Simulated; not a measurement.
# K2NaAlH6: the cell at several levels of theory

An exercise on one series of results from a longer session: the logs are not shown, and one member is left open.

Program: an electronic-structure code. PAW datasets, plane waves, zero pressure. Computed at 0 K without zero-point motion; spin polarisation is off.

## Starting point

The symmetry is Fm-3m (No. 225, cubic); conventional cell a = 8.028 Å, 12.94 Å³ an atom. Near K stand 12 H at 2.85 Å; near Na stand 6 H at 2.25 Å; near Al stand 6 H at 1.76 Å; near H stand 1 Al at 1.76 Å and 1 Na at 2.25 Å.

The structure in full:

```cif
data_structure
_symmetry_space_group_name_H-M 'P 1'
_symmetry_Int_Tables_number 1
_cell_length_a 5.6767
_cell_length_b 5.6767
_cell_length_c 5.6767
_cell_angle_alpha 60.000
_cell_angle_beta 60.000
_cell_angle_gamma 60.000
_cell_volume 129.35
loop_
_atom_site_label
_atom_site_type_symbol
_atom_site_fract_x
_atom_site_fract_y
_atom_site_fract_z
_atom_site_occupancy
K1 K 0.25000 0.25000 0.25000 1
K2 K 0.75000 0.75000 0.75000 1
Na1 Na 0.50000 0.50000 0.50000 1
Al1 Al 0.00000 0.00000 0.00000 1
H1 H 0.21953 0.78047 0.21953 1
H2 H 0.21953 0.78047 0.78047 1
H3 H 0.78047 0.21953 0.78047 1
H4 H 0.78047 0.21953 0.21953 1
H5 H 0.78047 0.78047 0.21953 1
H6 H 0.21953 0.21953 0.78047 1
```

Set-up of the first run:

The input, input.yaml:

```yaml
crystal:
  lattice:
    - [0.0, 4.01403315, 4.01403315]
    - [4.01403315, 0.0, 4.01403315]
    - [4.01403315, 4.01403315, 0.0]
  atoms:
    - { symbol: K, position: [0.25, 0.25, 0.25] }
    - { symbol: K, position: [0.75, 0.75, 0.75] }
    - { symbol: Na, position: [0.5, 0.5, 0.5] }
    - { symbol: Al, position: [0.0, 0.0, 0.0] }
    - { symbol: H, position: [0.21952502, 0.78047498, 0.21952502] }
    - { symbol: H, position: [0.21952502, 0.78047498, 0.78047498] }
    - { symbol: H, position: [0.78047498, 0.21952502, 0.78047498] }
    - { symbol: H, position: [0.78047498, 0.21952502, 0.21952502] }
    - { symbol: H, position: [0.78047498, 0.78047498, 0.21952502] }
    - { symbol: H, position: [0.21952502, 0.21952502, 0.78047498] }
kpoints:
  mp_grid: { grid: [6, 6, 6] }
hamiltonian:
  xc: pbe
scf:
  occupations: { method: fermi_dirac, width: 0.02 }
relax:
  f_tol: 0.005
  cell: {}
```

Launch:

```bash
> dft run input.yaml --threads 4 --pin off --max-ram 7372MiB --backend cpu --events-out ev --progress --plain --runs-dir out
```

Steps of the session up to this table: Relaxing with PBE; Relaxation with r2SCAN; Relaxing with PBEsol; Relaxing with LDA.

One of the session's tables, all rows but one given; the rest of the session is left out.

It belongs to the step «The cells side by side». 

| level | a (Å) | volume (Å³/atom) |
| --- | --- | --- |
| PBE | 8.124 | 13.403 |
| r2SCAN | 8.043 | 13.009 |
| PBEsol | ? | ? |
| LDA | 7.856 | 12.120 |

Q: Estimate the row for PBEsol from the others.

As computed: a (Å): 8.011; volume (Å³/atom): 12.852. In the column «a (Å)» it lies between LDA (7.856) and r2SCAN (8.043).

What this shows: From the start to the first minimum the volume moved by +3.6 %. LDA gives the smallest cell and PBE the largest; they differ by 10.6 % in volume, a mean of 3.4 % in length.

Wall times with 10 atoms in the input: PBE relaxation, 4.2 s; PBEsol relaxation, 4.6 s; LDA relaxation, 5.3 s; r2SCAN relaxation, 11 s. They ran on 4 threads of Intel Xeon Platinum 8175M (Skylake/Cascade Lake). The times give a sense of scale, and aren't a controlled comparison. The hosts were shared, so the times are rough. The program was a development build.
